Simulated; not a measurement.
# La2PdO4: the cost of one run

Computed with an electronic-structure code (DFT PBE, scalar-relativistic, plane waves, PAW, unless a step's input says otherwise).

## Step 1: The system as given

It takes space group I4/mmm (No. 139, tetragonal). Conventional cell: a = 4.068 Å, b = 4.068 Å, c = 12.662 Å, α = 90.00°, β = 90.00°, γ = 90.00°. La (site symmetry 4mm) has 4 O at 2.40 Å in its first shell of neighbours. Around Pd (site symmetry 4/mmm) lie 4 O at 2.03 Å. O (site symmetry mmm) has 2 Pd at 2.03 Å in its first shell of neighbours. O (site symmetry -4m2) is surrounded by 4 La at 2.40 Å.

Coordinates:

```cif
data_structure
_symmetry_space_group_name_H-M 'I4/mmm'
_symmetry_Int_Tables_number 139
_cell_length_a 4.0685
_cell_length_b 4.0685
_cell_length_c 12.6619
_cell_angle_alpha 90.000
_cell_angle_beta 90.000
_cell_angle_gamma 90.000
_cell_volume 209.59
loop_
_atom_site_label
_atom_site_type_symbol
_atom_site_symmetry_multiplicity
_atom_site_Wyckoff_symbol
_atom_site_fract_x
_atom_site_fract_y
_atom_site_fract_z
_atom_site_occupancy
La1 La 4 e 0.00000 0.00000 0.35100 1
Pd1 Pd 2 a 0.00000 0.00000 0.00000 1
O1 O 4 c 0.00000 0.50000 0.00000 1
O2 O 4 d 0.00000 0.50000 0.25000 1
```

The moments start at Pd 2.00 μB.

## Step 2: At the starting volume (PBE, 6×6×6 mesh)

Input file input.yaml:

```yaml
crystal:
  lattice:
    - [-2.03423601, 2.03423601, 6.33096386]
    - [2.03423601, -2.03423601, 6.33096386]
    - [2.03423601, 2.03423601, -6.33096386]
  atoms:
    - { symbol: La, position: [0.351, 0.351, 0.0] }
    - { symbol: La, position: [0.649, 0.649, 0.0] }
    - { symbol: Pd, position: [0.0, 0.0, 0.0], spin: 2.0 }
    - { symbol: O, position: [0.5, 0.0, 0.5] }
    - { symbol: O, position: [0.0, 0.5, 0.5] }
    - { symbol: O, position: [0.75, 0.25, 0.5] }
    - { symbol: O, position: [0.25, 0.75, 0.5] }
basis:
  ecutwfc: 420
kpoints:
  mp_grid: { grid: [6, 6, 6] }
hamiltonian:
  xc: pbe
scf:
  occupations: { method: gaussian, width: 0.1 }
  lower_state_search: "off"
output:
  forces: true
  stress: true
  eigenvalues: true
  populations: true
magnetization:
  spin_polarized: true
```

The run is started by

```console
> dft run input.yaml --threads 8 --pin off --max-ram 14336MiB --backend cpu --events-out ev --progress --plain --runs-dir out
```

What time and memory should one allow on 8 threads of Intel Xeon Platinum 8259CL at 2.50GHz (Skylake/Cascade Lake), shared host?

About 11 s, with a peak of 0.72 GiB.
